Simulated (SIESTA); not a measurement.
ScRh3C in SIESTA: convergence with basis size

Input of the first run (basis size SZ); the others differ in this setting and in those tied to it:

ScRh3C.fdf

```
SystemName                      ScRh3C
SystemLabel                     ScRh3C
NumberOfSpecies                 3
NumberOfAtoms                   5
%block ChemicalSpeciesLabel
  1  45 Rh
  2  21 Sc
  3   6 C
%endblock ChemicalSpeciesLabel

LatticeConstant                 1.0 Ang
%block LatticeVectors
     4.0747344600     0.0000000000     0.0000000000
     0.0000000000     4.0747344600     0.0000000000
     0.0000000000     0.0000000000     4.0747344600
%endblock LatticeVectors
AtomicCoordinatesFormat         Fractional
%block AtomicCoordinatesAndAtomicSpecies
     0.5073430000     0.5062910000     0.0051050000  1  Rh
     0.5054540000    -0.0030180000     0.5102260000  1  Rh
     0.0056260000     0.5081440000     0.4970310000  1  Rh
     0.0034700000    -0.0005370000    -0.0025890000  2  Sc
     0.4976120000     0.4971640000     0.4960940000  3  C
%endblock AtomicCoordinatesAndAtomicSpecies

%block kgrid.MonkhorstPack
    5   0   0  0.0
    0   5   0  0.0
    0   0   5  0.0
%endblock kgrid.MonkhorstPack
XC.Functional                   LDA
XC.Authors                      PW92
PAO.BasisSize                   SZ
PAO.EnergyShift                 0.002 Ry
Mesh.Cutoff                     800 Ry
OccupationFunction              FD
ElectronicTemperature           0.05 eV
MaxSCFIterations                120
SCF.MustConverge                false
SCF.Mixer.Method                Pulay
SCF.Mixer.Weight                0.25
SCF.Mixer.History               8
SCF.DM.Tolerance                5.0e-05
SCF.H.Tolerance                 1.0e-03 eV
WriteForces                     true
Charge.Mulliken                 end
```

Potentials or basis: PseudoDojo 0.4 standard (LDA files), SZ (energy shift 0.002 Ry).

Run with:

```bash
$ siesta < ScRh3C.fdf > ScRh3C.out 2>&1
```

The cell isn't the ideal one: atoms moved at random, drawn with an rms of 0.05 Å.

The cell comes from a database or a generator and needn't be the stable form of this composition.

Hardware: 1 thread of Arm Neoverse V1, on a shared host.

```tsv
basis size	energy less the tightest run, at zero smearing (meV/atom)	pressure (GPa)	largest force (eV/Å)	SCF cycles	CPU time (s)	peak memory (GiB)
SZ	1116.66	0.57	0.610	12	52	0.36
SZP	162.03	-3.95	0.457	12	160	0.54
DZ	237.92	-7.55	0.495	13	80	0.41
DZP	37.68	-7.42	0.406	13	230	0.6
DZDP	12.06	-6.85	0.426	13	350	0.7
TZP	0.00	-7.64	0.409	13	330	0.69
```

Not settled before the last step: the energy (to 1 meV/atom), the pressure (to 0.1 GPa), the largest force (to 0.005 eV/Å). The tightest run that finished is the yardstick and may itself not be fully converged.

Caveat, for the tightest run too: semicore shells carry a single zeta, which can move pressures by several GPa and volumes by a few percent; the basis of atomic orbitals isn't converged, which shifts pressures, moduli and gaps.
